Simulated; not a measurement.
# RbCl: a single-point run

Wanted: a converged single-point run for RbCl, and a check of what comes out. The structure is shown as the input types it.

Method: density functional or hybrid calculation with the settings of its input, plane waves (as first typed).

6 further runs of the same task are left out: 2 for a known fault of the program, 4 that didn't finish.

## Step 1: Starting point

It takes space group Pm-3m (No. 221, cubic). The conventional cell has a = 3.932 Å, b = 3.932 Å, c = 3.932 Å, α = 90.00°, β = 90.00°, γ = 90.00°. Around Rb (site symmetry m-3m) lie 8 Cl at 3.41 Å. Cl (site symmetry m-3m) has 8 Rb at 3.41 Å as nearest neighbours.

Coordinates:

```
CELL_PARAMETERS angstrom
3.93246 0.00000 0.00000
0.00000 3.93246 0.00000
0.00000 0.00000 3.93246
ATOMIC_POSITIONS crystal
Rb 0.00000 0.00000 0.00000
Cl 0.50000 0.50000 0.50000
```

## Step 2: Input and run

input.yaml

```yaml
crystal:
  lattice:
    - [3.9324571103, 0.0, 0.0]
    - [0.0, 3.9324571103, 0.0]
    - [0.0, 0.0, 3.9324571103]
  atoms:
    - { symbol: Rb, position: [0.0, 0.0, 0.0] }
    - { symbol: Cl, position: [0.5, 0.5, 0.5] }
kpoints:
  mp_grid: { grid: [4, 4, 4] }
hamiltonian:
  xc: pbesol
scf:
  occupations: { method: fixed }
  n_extra_bands: 4
  max_iter: 85
output:
  forces: true
  stress: true
  eigenvalues: true
basis:
  ecutwfc: 160
```

Command:

```sh
> dft run input.yaml --threads 4 --pin off --max-ram 3686MiB --backend cpu --events-out ev --progress --plain --runs-dir out
```

Q: Will this input give a usable result? If not, why, and what should change?

The program finished normally, with warnings (cutoff below recommended). Its log warns: «basis.ecutwfc = 160 eV is below the records' recommended 420 eV ...»

In the input, basis.ecutwfc is 160. With so few plane waves the basis is incomplete by a wide margin. The potentials' recommended cutoff is 420 eV.

To check: delete basis.ecutwfc (the default then holds).

Timing: of two timed runs behind this (inputs of 2 atoms), the shorter took 0.26 s of wall time and the longer 0.56 s, on 4 threads of Intel Xeon 6975P-C (Granite Rapids). Of these: PBEsol single point, 0.56 s. The hosts were shared, so the times are rough. The program was a development build.
